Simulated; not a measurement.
## InSe: the effect of target pressure

Crystal: InSe.

```
In Se
1.0
     2.00000    1.15470    8.44000
    -2.00000    1.15470    8.44000
     0.00000   -2.30940    8.44000
In Se
2 2
Cartesian
  0.0000 0.0000 22.4994
  0.0000 0.0000 0.0000
  0.0000 0.0000 4.3525
  0.0000 0.0000 9.7102
```

Alike in all runs:

| Property | Result |
| --- | --- |
| Program | unnamed code |
| Task | relaxation of cell and atoms |
| Functional | PBEsol |
| Potentials or basis | built-in PAW |
| Cutoff | 420 eV (not typed: the program's choice for these potentials) |
| k mesh | 8 × 8 × 8 |
| Occupations | fermi-dirac, width 0.05 eV |
| Spin | no spin polarisation |

Each run relaxes the cell or the atoms first.

```tsv
target pressure	relaxed volume (Å³/atom)	gap on the mesh (eV)
0 GPa	29.33	0.37
2 GPa	27.27	0.35
5 GPa	25.62	0.58
10 GPa	23.80	0.69
20 GPa	21.44	0.36
30 GPa	?	?
```

Question: What does the run with target pressure 30 GPa give?

Answer: Relaxed volume 19.81 Å³/atom; gap on the mesh 0.02 eV.

Worked out: A parabola through the other rows of the relaxed volume, of slope 0.316 Å³/atom per GPa there, extrapolates to 22.93 Å³/atom, against the run's 19.81. The gap on the mesh follows no smooth curve through the other rows.

Caveats: the plane-wave basis is chosen anew once the cell has moved, so the energies of steps on either side of that aren't comparable; spin-orbit coupling is left out, which moves the levels of the heavy elements; the PAW data sets come from PBE, with cores solved anew for the run's functional, which leaves a small shift of forces and pressure; the volume moved by over 15 % (some runs).

A k mesh can miss the band edges.

Runs at the PBE level aren't shown here.

Timing: 6 timed runs behind this (PBEsol cell relaxation; inputs of 4 atoms) needed 1.7 to 2.5 min of wall time each (median 2.2 min), on 2 threads of AMD EPYC 7R43 (Zen 3). Launch command: `dft run input.yaml --threads 2 --pin off --max-ram 5632MiB --backend cpu --events-out ev --progress --plain --runs-dir out`. The hosts were shared, and the program was a development build.
